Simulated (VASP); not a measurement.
# TePb (Fm-3m) in VASP: a series of runs

The runs below take TePb through single point, with r2SCAN, PBE, HSE06.

Everything below comes from runs of VASP 6.6.1. Logs are shortened: lines on timing, memory, paths and dates and some standing lists are left out, and cuts for length are marked.

**Experimental background.**

From a printed reference work, monograph, for a bulk crystal of TePb at 4.2 K: band gap 0.19 eV (direct).

The results are compared with them further down.

### Step 1. The cell of the first run

The structure is cubic, space group Fm-3m (No. 225). Conventional cell: a = 6.536 Å, b = 6.536 Å, c = 6.536 Å, α = 90.00°, β = 90.00°, γ = 90.00°. Te (site symmetry m-3m) has 6 Pb at 3.27 Å within 4.3 Å. Within 4.3 Å of Pb (site symmetry m-3m) lie 6 Te at 3.27 Å.

### Step 2. Single point, r2SCAN

POSCAR

```
TePb
1.0
    0.0000000000      3.2678555432      3.2678555432
    3.2678555432      0.0000000000      3.2678555432
    3.2678555432      3.2678555432      0.0000000000
Te Pb
1 1
Direct
    0.5000000000      0.5000000000      0.5000000000
    0.0000000000      0.0000000000      0.0000000000
```

INCAR.step1

```
SYSTEM = TePb
  PREC = Accurate
  ENCUT = 550
  ISMEAR = 0
  SIGMA = 0.01
  LREAL = .False.
  LASPH = .True.
  NELM = 120
  NBANDS = 17
  GGA = PE
  ALGO = Normal
  EDIFF = 1E-5
  LWAVE = .True.
  LCHARG = .False.
  GGA_COMPAT = .False.
```

INCAR.step2

```
SYSTEM = TePb
  PREC = Accurate
  ENCUT = 550
  EDIFF = 1E-6
  ISMEAR = 0
  SIGMA = 0.01
  LREAL = .False.
  LASPH = .True.
  NELM = 120
  ALGO = Normal
  ISIF = 2
  LWAVE = .False.
  LCHARG = .False.
  METAGGA = R2SCAN
  LMIXTAU = .True.
  NBANDS = 17
  ISTART = 1
  GGA_COMPAT = .False.
```

KPOINTS

```
regular mesh
0
Gamma
  4 4 4
  0 0 0
```

Potentials or basis: VASP PAW PBE potentials, release 64 (Te, Pb_d).

Launch:

```console
$ cat potpaw_PBE.64/Te/POTCAR potpaw_PBE.64/Pb_d/POTCAR > POTCAR
$ cp INCAR.step1 INCAR
$ mpirun -np 1 vasp_std > vasp.out
$ cp INCAR.step2 INCAR
$ mpirun -np 1 vasp_std > vasp.out
```

OUTCAR:

```text
SYSTEM = TePb
   PREC = Accurate
   ENCUT = 550
   EDIFF = 1E-6
   ISMEAR = 0
   LREAL = .False.
   LASPH = .True.
   NELM = 120
   ISIF = 2
   METAGGA = R2SCAN
   ISTART = 1

 ion  position               nearest neighbor table
   1  0.500  0.500  0.500-   2 3.27   2 3.27   2 3.27   2 3.27   2 3.27   2 3.27
   2  0.000  0.000  0.000-   1 3.27   1 3.27   1 3.27   1 3.27   1 3.27   1 3.27

  LATTYP: Found a face centered cubic cell.
 ALAT       =     6.5357110864

  Lattice vectors:

 A1 = (   0.0000000000,   3.2678555432,   3.2678555432)
 A2 = (   3.2678555432,   0.0000000000,   3.2678555432)
 A3 = (   3.2678555432,   3.2678555432,   0.0000000000)

Analysis of symmetry for initial positions (statically):
=====================================================================
 Subroutine PRICEL returns:
 Original cell was already a primitive cell.

 Routine SETGRP: Setting up the symmetry group for a
 face centered cubic supercell.

 Subroutine GETGRP returns: Found 48 space group operations
 (whereof 48 operations were pure point group operations)
 out of a pool of 48 trial point group operations.

The static configuration has the point symmetry O_h .

Analysis of symmetry for dynamics (positions and initial velocities):
=====================================================================
 Subroutine PRICEL returns:
 Original cell was already a primitive cell.

 Routine SETGRP: Setting up the symmetry group for a
 face centered cubic supercell.

 Subroutine GETGRP returns: Found 48 space group operations
 (whereof 48 operations were pure point group operations)
 out of a pool of 48 trial point group operations.

The dynamic configuration has the point symmetry O_h .

 Subroutine INISYM returns: Found 48 space group operations
 (whereof 48 operations are pure point group operations),
 and found     1 'primitive' translations

----------------------------------------------------------------------------------------

                                     Primitive cell

  volume of cell :      69.7941

  direct lattice vectors                    reciprocal lattice vectors
     0.000000000  3.267855543  3.267855543    -0.153005539  0.153005539  0.153005539
     3.267855543  0.000000000  3.267855543     0.153005539 -0.153005539  0.153005539
     3.267855543  3.267855543  0.000000000     0.153005539  0.153005539 -0.153005539

  length of vectors
     4.621445629  4.621445629  4.621445629     0.265013368  0.265013368  0.265013368

  position of ions in fractional coordinates (direct lattice)
     0.500000000  0.500000000  0.500000000
     0.000000000  0.000000000  0.000000000

  ion indices of the primitive-cell ions
   primitive index   ion index
                 1           1
                 2           2

----------------------------------------------------------------------------------------

 KPOINTS: regular mesh

Automatic generation of k-mesh.
 Grid dimensions read from file:
 generate k-points for:    4    4    4

 Generating k-lattice:

  Cartesian coordinates                     Fractional coordinates (reciprocal lattice)
    -0.038251385  0.038251385  0.038251385     0.250000000  0.000000000  0.000000000
     0.038251385 -0.038251385  0.038251385     0.000000000  0.250000000  0.000000000
     0.038251385  0.038251385 -0.038251385     0.000000000  0.000000000  0.250000000

  Length of vectors
     0.066253342  0.066253342  0.066253342

  Shift w.r.t. Gamma in fractional coordinates (k-lattice)
     0.000000000  0.000000000  0.000000000

 Subroutine IBZKPT returns following result:
 ===========================================

 Found      8 irreducible k-points:

 Following reciprocal coordinates:
            Coordinates               Weight
  0.000000  0.000000  0.000000      1.000000
  0.250000  0.000000  0.000000      8.000000
  0.500000  0.000000  0.000000      4.000000
  0.250000  0.250000  0.000000      6.000000
  0.500000  0.250000  0.000000     24.000000
 -0.250000  0.250000  0.000000     12.000000
  0.500000  0.500000  0.000000      3.000000
 -0.250000  0.500000  0.250000      6.000000
   k-points           NKPTS =      8   k-points in BZ     NKDIM =      8   number of bands    NBANDS=     17
   number of dos      NEDOS =    301   number of ions     NIONS =      2
   total plane-waves  NPLWV =  46656
   dimension x,y,z NGX =    36 NGY =   36 NGZ =   36
   dimension x,y,z NGXF=    72 NGYF=   72 NGZF=   72
   ions per type =               1   1
   NGX,Y,Z   is equivalent  to a cutoff of  12.95, 12.95, 12.95 a.u.
   NGXF,Y,Z  is equivalent  to a cutoff of  25.90, 25.90, 25.90 a.u.
 SYSTEM =  TePb
   PREC   = accura    normal or accurate (medium, high low for compatibility)
   ISTART =      1    job   : 0-new  1-cont  2-samecut
   ICHARG =      0    charge: 1-file 2-atom 10-const
   ISPIN  =      1    spin polarized calculation?
   LNONCOLLINEAR =      F non collinear calculations
   LSORBIT =      F    spin-orbit coupling
   LASPH  =      T    aspherical Exc in radial PAW
   ENCUT  =  550.0 eV  40.42 Ry    6.36 a.u.   8.84  8.84  8.84*2*pi/ulx,y,z
   NELM   =    120;   NELMIN=  2; NELMDL=  0     # of ELM steps
   EDIFF  = 0.1E-05   stopping-criterion for ELM
   LREAL  =      F    real-space projection
   EDIFFG = 0.1E-04   stopping-criterion for IOM
   NSW    =      0    number of steps for IOM
   IBRION =     -1    ionic relax: 0-MD 1-quasi-New 2-CG
   NFREE  =      0    steps in history (QN), initial steepest desc. (CG)
   ISIF   =      2    stress and relaxation
   ISYM   =      2    0-nonsym 1-usesym 2-fastsym
   POTIM  = 0.5000    time-step for ionic-motion
   TEBEG  =    0.0;   TEEND  =   0.0 temperature during run
   PSTRESS=    0.0 pullay stress
   NELECT =      20.0000    total number of electrons
   NUPDOWN=      -1.0000    fix difference up-down
   EMIN   =  10.00;   EMAX   =-10.00  energy-range for DOS
   EFERMI =   0.00;   METHOD = LEGACY
   ISMEAR =     0;   SIGMA  =   0.01  broadening in eV -4-tet -1-fermi 0-gaus
   EFERMI_NEDOS =   21; number of points for ismear=-14 and -15
   IALGO  =     38    algorithm
   IMIX   =      4    mixing-type and parameters
     AMIX     =   0.40;   BMIX     =  1.00
     AMIX_MAG =   1.60;   BMIX_MAG =  1.00
  volume/ion in A,a.u.               =      34.90       235.50
  Fermi-wavevector in a.u.,A,eV,Ry     =   1.079308  2.039596 15.849499  1.164905
  Thomas-Fermi vector in A             =   2.215269
   LORBIT       =      0    0 simple, 1 ext, 2 COOP (PROOUT), +10 PAW based schemes
   METAGGA = R2SCAN    functional components
   LHFCALC =     F    Hartree Fock is set to
   AEXX    =    0.0000 exact exchange contribution
   IVDW    =     0    specifies the selected vdW correction
   LEPSILON=     F    determine dielectric tensor
   LRPA    =     F    only Hartree local field effects (RPA)
 non-spin polarized calculation
 Gauss-broadening in eV      SIGMA  =   0.01
  energy-cutoff  :      550.00
  volume of cell :       69.79
 maximum number of plane-waves:      2085
   NGX = 17   NGY = 17   NGZ = 17

 number of electron      20.0000002 magnetization

 Free energy of the ion-electron system (eV)
  ---------------------------------------------------
  ext. energy  EPLUGINS =         0.00000000
  ---------------------------------------------------
  free energy    TOTEN  =       -82.69683050 eV

  energy without entropy =      -82.69683050  energy(sigma->0) =      -82.69683050

 E-fermi :   5.1810     XC(G=0):  -9.6535

 val. band max:        5.0640770885   @ k =   0.5000   0.0000   0.0000
 cond. band min:       6.1587770224   @ k =   0.5000   0.0000   0.0000
 fundamental gap:      1.0946999339
 Fermi energy:         5.1809752302

 k-point     1 :       0.0000    0.0000    0.0000
  band No.  band energies     occupation
      1     -12.2557      2.00000
      2     -12.2557      2.00000
      3     -12.2464      2.00000
      4     -12.2464      2.00000
      5     -12.2464      2.00000
      6      -7.1541      2.00000
      7      -0.6558      2.00000
      8       3.7143      2.00000
      9       3.7143      2.00000
     10       3.7143      2.00000
     11       9.3823      0.00000
     12       9.3823      0.00000
     13       9.3823      0.00000
     14      11.3328      0.00000
     15      11.3328      0.00000
     16      11.3328      0.00000
     17      13.0056      0.00000

 k-point     2 :       0.2500    0.0000    0.0000
  band No.  band energies     occupation
      1     -12.2623      2.00000
      2     -12.2623      2.00000
      3     -12.2451      2.00000
      4     -12.2392      2.00000
      5     -12.2392      2.00000
      6      -6.6347      2.00000
      7      -2.0758      2.00000
      8       3.8819      2.00000
      9       3.8819      2.00000
     10       4.4364      2.00000
     11       7.4816      0.00000
     12       7.7509      0.00000
     13       7.7509      0.00000
     14      11.4858      0.00000
     15      12.4347      0.00000
     16      12.4347      0.00000
     17      15.8263      0.00000

 k-point     3 :       0.5000    0.0000    0.0000
  band No.  band energies     occupation
      1     -12.2696      2.00000
      2     -12.2696      2.00000
      3     -12.2441      2.00000
      4     -12.2313      2.00000
      5     -12.2313      2.00000
      6      -5.7318      2.00000
      7      -3.6419      2.00000
      8       4.1672      2.00000
      9       4.1672      2.00000
     10       5.0641      2.00000
     11       6.1588      0.00000
     12       6.5744      0.00000
     13       6.5744      0.00000
     14      13.9745      0.00000
     15      14.6776      0.00000
     16      14.7832      0.00000
     17      14.7832      0.00000

 k-point     4 :       0.2500    0.2500    0.0000
  band No.  band energies     occupation
      1     -12.2796      2.00000
      2     -12.2507      2.00000
      3     -12.2505      2.00000
      4     -12.2355      2.00000
      5     -12.2355      2.00000
      6      -6.4734      2.00000
      7      -1.9193      2.00000
      8       2.9370      2.00000
      9       2.9370      2.00000
     10       3.7245      2.00000
     11       7.8485      0.00000
     12       9.5845      0.00000
     13       9.8105      0.00000
     14       9.8105      0.00000
     15      13.9720      0.00000
     16      13.9720      0.00000
     17      13.9779      0.00000

 k-point     5 :       0.5000    0.2500    0.0000
  band No.  band energies     occupation
      1     -12.2904      2.00000
      2     -12.2571      2.00000
      3     -12.2463      2.00000
      4     -12.2319      2.00000
      5     -12.2283      2.00000
      6      -5.6374      2.00000
      7      -3.0694      2.00000
      8       1.9583      2.00000
      9       2.9750      2.00000
     10       3.2396      2.00000
     11       8.5192      0.00000
     12       8.6986      0.00000
     13       9.7945      0.00000
     14      10.6969      0.00000
     15      14.6903      0.00000
     16      15.2587      0.00000
     17      16.0711      0.00000

 k-point     6 :      -0.2500    0.2500    0.0000
  band No.  band energies     occupation
      1     -12.2735      2.00000
      2     -12.2659      2.00000
      3     -12.2405      2.00000
      4     -12.2357      2.00000
      5     -12.2347      2.00000
      6      -5.9094      2.00000
      7      -2.9868      2.00000
      8       2.0358      2.00000
      9       3.9995      2.00000
     10       4.4934      2.00000
     11       6.9987      0.00000
     12       7.0442      0.00000
     13      10.0134      0.00000
     14      12.3077      0.00000
     15      12.8178      0.00000
     16      14.0794      0.00000
     17      14.9920      0.00000

 k-point     7 :       0.5000    0.5000    0.0000
  band No.  band energies     occupation
      1     -12.3134      2.00000
      2     -12.2547      2.00000
      3     -12.2458      2.00000
      4     -12.2238      2.00000
      5     -12.2238      2.00000
      6      -5.4958      2.00000
      7      -2.3781      2.00000
      8       0.6567      2.00000
      9       2.3072      2.00000
     10       2.3072      2.00000
     11       8.8037      0.00000
     12      10.7717      0.00000
     13      10.7717      0.00000
     14      12.0370      0.00000
     15      15.5312      0.00000
     16      16.5043      0.00000
     17      16.5872      0.00000

 k-point     8 :      -0.2500    0.5000    0.2500
  band No.  band energies     occupation
      1     -12.2966      2.00000
      2     -12.2577      2.00000
      3     -12.2397      2.00000
      4     -12.2397      2.00000
      5     -12.2238      2.00000
      6      -5.3394      2.00000
      7      -3.0573      2.00000
      8       1.3564      2.00000
      9       1.3564      2.00000
     10       4.6870      2.00000
     11       6.9973      0.00000
     12      10.6350      0.00000
     13      10.6350      0.00000
     14      12.2485      0.00000
     15      12.2485      0.00000
     16      16.5379      0.00000
     17      16.6708      0.00000

------------------------ aborting loop because EDIFF is reached ----------------------------------------

  FORCE on cell =-STRESS in cart. coord.  units (eV):
  Direction    XX          YY          ZZ          XY          YZ          ZX
  --------------------------------------------------------------------------------------
  -------------------------------------------------------------------------------------
  Total        0.0097412      0.0097412      0.0097412      0.0000000      0.0000000      0.0000000
  in kB        0.2236167      0.2236167      0.2236167      0.0000000      0.0000000      0.0000000
  external PRESSURE =       0.2236167 kB  Pullay stress =       0.0000000 kB

 VOLUME and BASIS-vectors are now :
 -----------------------------------------------------------------------------
  energy-cutoff  :      550.00
  volume of cell :       69.79
      direct lattice vectors                 reciprocal lattice vectors
     0.000000000  3.267855543  3.267855543    -0.153005539  0.153005539  0.153005539
     3.267855543  0.000000000  3.267855543     0.153005539 -0.153005539  0.153005539
     3.267855543  3.267855543  0.000000000     0.153005539  0.153005539 -0.153005539

 POSITION                                       TOTAL-FORCE (eV/Angst)
 -----------------------------------------------------------------------------------
      3.26786      3.26786      3.26786         0.000000     -0.000000      0.000000
      0.00000      0.00000      0.00000         0.000000      0.000000     -0.000000
 -----------------------------------------------------------------------------------
    total drift:                               -0.000000      0.000000      0.000000

  FREE ENERGIE OF THE ION-ELECTRON SYSTEM (eV)
  ---------------------------------------------------
  free  energy   TOTEN  =       -82.6968305027 eV

  energy  without entropy=      -82.6968305027  energy(sigma->0) =      -82.69683050
```

Run time: 55 s. Hardware: 1 thread of Intel Xeon 8481C, shared host; peak memory 0.22 GiB.

Results:

| Item | Value |
| --- | --- |
| Free energy | -82.6968 eV |
| Pressure | 0.0 GPa |
| Band gap on the k mesh | 1.09 eV |

Caveat: the PAW data sets were made with another functional, which shifts forces and pressure a little; spin-orbit coupling is left out, which moves the levels of the heavy elements.

### Step 3. Single point, PBE

INCAR

```
SYSTEM = TePb
ALGO = Normal
EDIFF = 1E-6
ENCUT = 500
GGA = PE
GGA_COMPAT = .FALSE.
ISIF = 2
ISMEAR = 0
LASPH = .TRUE.
LCHARG = .FALSE.
LREAL = .FALSE.
LWAVE = .FALSE.
NBANDS = 17
NELM = 120
PREC = Accurate
SIGMA = 0.01
```

KPOINTS

```
k-points
0
G
  8 8 8
  0 0 0
```

POSCAR is that of step 2.

Potentials or basis: VASP PAW PBE potentials, release 64 (Te, Pb_d).

Launch:

```console
$ cat potpaw_PBE.64/Te/POTCAR potpaw_PBE.64/Pb_d/POTCAR > POTCAR
$ mpirun -np 1 vasp_std > vasp.out
```

It took 25 s on 1 thread of Intel Xeon (Emerald Rapids), shared host; peak memory 0.21 GiB.

Results (log left out):

```yaml
Free_energy: -7.5210 eV
Pressure: 0.6 GPa
Band_gap_on_the_k_mesh: 0.80 eV
```

Levels at points of the mesh, in eV from the valence-band top:
| k point | band 7 | band 8 | band 9 | band 10 | band 11 | band 12 | band 13 | band 14 |
| --- | --- | --- | --- | --- | --- | --- | --- | --- |
| (0.00, 0.00, 0.00) | -5.67 | -1.21 | -1.21 | -1.21 | 4.04 | 4.04 | 4.04 | 5.88 |
| (0.50, 0.00, 0.00) | -8.41 | -0.78 | -0.78 | 0.00 | 0.80 | 1.36 | 1.36 | 8.36 |
| (0.50, 0.50, 0.00) | -7.24 | -4.23 | -2.60 | -2.60 | 3.44 | 5.36 | 5.36 | 6.52 |

Caveat: spin-orbit coupling is left out, which moves the levels of the heavy elements.

### Step 4. Single point, HSE06

POSCAR is that of step 3.

INCAR.step1

```
SYSTEM = TePb
  PREC = Accurate
  ENCUT = 400
  EDIFF = 1E-5
  ISMEAR = 0
  SIGMA = 0.01
  LREAL = .False.
  LASPH = .True.
  NELM = 120
  ALGO = Normal
  ISIF = 2
  LWAVE = .True.
  LCHARG = .False.
  NBANDS = 17
  GGA = PE
  GGA_COMPAT = .False.
```

Changes to INCAR.step2 since step 2:

```diff
@@ -2,3 +2,3 @@
   PREC = Accurate
-  ENCUT = 550
+  ENCUT = 400
   EDIFF = 1E-6
@@ -13,4 +13,6 @@
   LCHARG = .False.
-  METAGGA = R2SCAN
-  LMIXTAU = .True.
+  GGA = PE
+  LHFCALC = .True.
+  HFSCREEN = 0.2079
+  PRECFOCK = Normal
   NBANDS = 17
```

KPOINTS

```
Automatic mesh
0
Gamma
  4 4 4
  0 0 0
```

Launch:

```console
$ cat potpaw_PBE.64/Te/POTCAR potpaw_PBE.64/Pb_d/POTCAR > POTCAR
$ cp INCAR.step1 INCAR
$ mpirun -np 1 vasp_std > vasp.out
$ cp INCAR.step2 INCAR
$ mpirun -np 1 vasp_std > vasp.out
```

Wall time 8 min (1 thread of Intel Xeon 8481C, shared host); peak memory 0.28 GiB.

Results (log left out):

```
Free energy            : -8.9681 eV
Pressure               : -0.5 GPa
Band gap on the k mesh : 1.17 eV
```

Levels at points of the mesh, in eV from the valence-band top:
| k point | band 6 | band 7 | band 8 | band 9 | band 10 | band 11 | band 12 | band 13 | band 14 | band 15 |
| --- | --- | --- | --- | --- | --- | --- | --- | --- | --- | --- |
| (0.00, 0.00, 0.00) | -12.96 | -6.01 | -1.43 | -1.43 | -1.43 | 4.73 | 4.73 | 4.73 | 6.46 | 6.46 |
| (0.50, 0.00, 0.00) | -11.47 | -9.19 | -0.99 | -0.99 | 0.00 | 1.17 | 1.75 | 1.75 | 9.11 | 9.96 |
| (0.50, 0.50, 0.00) | -11.21 | -7.79 | -4.77 | -2.96 | -2.96 | 3.87 | 6.16 | 6.16 | 7.41 | 10.86 |

Caveat: the PAW data sets were made with another functional, which shifts forces and pressure a little; spin-orbit coupling is left out, which moves the levels of the heavy elements.

### Step 5. The runs side by side

```csv
level,k mesh,cutoff (eV),grid for exact exchange (PRECFOCK),share of exact exchange,screening parameter,gap on the mesh (eV),pressure (GPa)
r2SCAN,4 × 4 × 4,550,-,-,-,1.09,0.0
PBE,8 × 8 × 8,500,-,-,-,0.80,0.6
HSE06,4 × 4 × 4,400,Normal,0.25,0.2079 1/Å,1.17,-0.5
```

Alike in all rows: task single point; potentials or basis VASP PAW PBE potentials, release 64 (Te, Pb_d); no spin polarisation; cell as given; smearing gaussian 0.01 eV.

On the cell as given the gap runs from 0.80 eV (PBE) to 1.17 eV (HSE06); the meshes differ, which moves gaps too. The pressure there spans -0.5 GPa (HSE06) to 0.6 GPa (PBE); a positive pressure means that this level wants a larger cell, a negative one a smaller.

Caveats: spin-orbit coupling is left out, which moves the levels of the heavy elements; the PAW data sets were made with another functional, which shifts forces and pressure a little (at least some runs).

Absolute energies hang on the potentials; compare differences alone.

(Part 1 of 2 ends here.)
